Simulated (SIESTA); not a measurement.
Crystal: SnS.

```
CELL_PARAMETERS angstrom
2.07400 -5.74000 0.00000
2.07400 5.74000 0.00000
0.00000 0.00000 4.17700
ATOMIC_POSITIONS crystal
Sn 0.12000 0.88000 0.75000
Sn 0.88000 0.12000 0.25000
S 0.34900 0.65100 0.75000
S 0.65100 0.34900 0.25000
```

Measurements of this composition are mostly on another form, of space group No. 62.

Base run:

```yaml
Program: SIESTA 5.4.2
Functional: vdW-DF-cx
Potentials_or_basis: PseudoDojo 0.4 standard (PBE files)
Basis: DZP (energy shift 0.003 Ry; two zetas on semicore shells)
Grid_cutoff: 500 Ry
Energy_shift: 0.003 Ry
k_mesh: 7 × 7 × 7
Occupations: fermi-dirac, width 0.05 eV
Spin: no spin polarisation
```

Its results: band gap on the k mesh 0.82 eV, indirect (least direct gap 0.96 eV); pressure -2.2 GPa; largest force 0.194 eV/Å.

Problem. After a change of settings the same cell gave: band gap on the k mesh 0.95 eV, indirect (least direct gap 1.11 eV); pressure 4.0 GPa; largest force 0.210 eV/Å. Which change was it?
A. functional from vdW-DF-cx to LDA; potentials or basis from PseudoDojo 0.4 standard (PBE files) to PseudoDojo 0.4 standard (LDA files)
B. functional from vdW-DF-cx to PBEsol; potentials or basis from PseudoDojo 0.4 standard (PBE files) to PseudoDojo 0.4 standard (PBEsol files)
C. functional from vdW-DF-cx to BLYP
D. functional from vdW-DF-cx to AM05; potentials or basis from PseudoDojo 0.4 standard (PBE files) to PseudoDojo 0.4 standard (PBEsol files)

Solution. C.

Caveats: the potentials were made for another functional, which shifts forces and pressure; spin-orbit coupling is left out, which moves the levels of the heavy elements; the mesh misses the band edges, which the band path finds closer together; the cell was measured hot, at 905 K; the basis of atomic orbitals isn't converged, which shifts pressures, moduli and gaps.

Wall-clock times with 4 atoms in the input: BLYP band structure, 1.7 min; AM05 band structure, 1.8 min; vdW-DF-cx band structure, 2.7 min; PBEsol band structure, 2.7 min; LDA band structure, 2.7 min. They ran on one thread of AMD EPYC 7R43 (Zen 3) or Intel Xeon Platinum 8488C (Sapphire Rapids). Launch command of the longest: `siesta SnS.fdf > SnS.out 2>&1`. This isn't a like-for-like benchmark. The hosts were shared with other jobs.
